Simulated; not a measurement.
# Ti: the effect of functional

The system is Ti.

```
Ti
1.0
     4.62748    0.00000    0.00000
    -2.31374    4.00751    0.00000
     0.00000    0.00000    2.86344
Ti
3
Direct
  0.66667 0.33333 0.50000
  0.33333 0.66667 0.50000
  0.00000 0.00000 0.00000
```

This isn't the form of Ti at room conditions, which is hcp.

The cell isn't the ideal one: volume scaled by 1.04.

Alike in all runs:

* Program: an electronic-structure code
* Task: single point
* Potentials or basis: all-electron LAPW, scalar-relativistic
* Basis error allowed: 0.002 eV/atom
* k mesh: 7 × 7 × 9
* Occupations: fermi-dirac, width 0.05 eV
* Spin: no spin polarisation

Problem. One run gave: pressure -11.6 GPa. Which functional did it use?
A. r2SCAN
B. LDA
C. PBEsol

Solution. B.

```tsv
functional	cutoff	pressure (GPa)
LDA	235 eV (chosen from the basis error)	-11.6
PBEsol	235 eV (chosen from the basis error)	-7.6
r2SCAN	236 eV (chosen from the basis error)	-4.4
```

Wall times with 3 atoms in the input: LDA single point, 8.8 s; PBEsol single point, 9 s; r2SCAN single point, 10 s. They ran on 2 threads of AMD EPYC 7R43 (Zen 3). The times give a sense of scale, and aren't a controlled comparison. The hosts were shared, so the times are rough. The program was a development build.
